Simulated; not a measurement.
## Al2O3: moving Al off its site

Al2O3, R-3c, a = 4.809 Å, c = 13.123 Å. The program: PBE, PAW, 420 eV, Γ-centred 6×6×6 mesh on 10 atoms, Gaussian smearing 0.05 eV; no spin polarisation.

```
Al O
1.0
     2.40435    1.38815    4.37448
    -2.40435    1.38815    4.37448
     0.00000   -2.77631    4.37448
Al O
4 6
Direct
  0.85215 0.85215 0.85215
  0.64785 0.64785 0.64785
  0.14785 0.14785 0.14785
  0.35215 0.35215 0.35215
  0.05618 0.44382 0.75000
  0.75000 0.05618 0.44382
  0.44382 0.75000 0.05618
  0.94382 0.55618 0.25000
  0.25000 0.94382 0.55618
  0.55618 0.25000 0.94382
```

Atom 1 (Al) moves by x along the unit vector (0.497, -0.741, 0.452), with its periodic images; all else is held. y is the free energy of the cell over the start, F the force along the path summed over the moved atoms.

| x (Å) | y (meV) | F (eV/Å) |
| --- | --- | --- |
| -0.1000 | ? | ? |
| -0.0667 | 38.4 | 1.14 |
| -0.0333 | 9.7 | 0.58 |
| 0.0000 | 0.0 | 0.00 |
| 0.0167 | 2.5 | -0.30 |
| 0.0333 | 10.1 | -0.62 |
| 0.0500 | 23.1 | -0.94 |
| 0.0667 | 41.7 | -1.29 |
| 0.0833 | 66.0 | -1.64 |
| 0.1000 | 96.6 | -2.02 |

Task: Fit y = c2 x² + c3 x³ + c4 x⁴ to the energies of the other rows, give the force constant, and predict energy and force of the missing row.

Result: Least squares on the rows shown. y = 8918 x² + 5552 x³ + 18730 x⁴. The force constant is 2 c2 = 17.8 eV/Å² (for all images moving together, not for a lone atom). The force −dy/dx at the missing row is 1.69 eV/Å (computed 1.69). At x = -0.1000 the fit asked for gives 85.5 meV. The run gave 85.4 meV, so the fit is 0.1 meV too high, a small miss on the scale of the series.

The aluminium sits in a stiff, nearly harmonic well that is steeper on the positive side: 96.6 meV at 0.1000 Å against 85.4 meV at the opposite displacement. The geometry explains the sign of the cubic term. The path points almost exactly at one of the three nearer oxygens of the distorted octahedron, so positive x compresses a short Al–O bond, where the overlap repulsion between closed shells rises fastest. Negative x pushes the ion roughly towards an oxygen of the more distant triangle, which resists less. With no inversion centre at the Al site, nothing forces this odd term to vanish.

The site's threefold axis allows a net force only along c, and the path has a component in that direction. The zero force at the start therefore shows that the Al position is relaxed within the printed precision. The curvature does not by itself give a phonon frequency, since in a real mode the oxygens and the other aluminium atoms would move too.

Cost: 10 of the runs behind this (PBE single point; inputs of 10 atoms) needed 2.5 to 8.7 s of wall time each (median 7.3 s), on 2 threads of Arm Neoverse V2 or Intel Xeon 6975P-C (Granite Rapids). Launch command: `dft run input.yaml --threads 2 --pin off --max-ram 5120MiB --backend cpu --events-out ev --progress --plain --runs-dir out`. The hosts were shared with other jobs. The program was a development build.
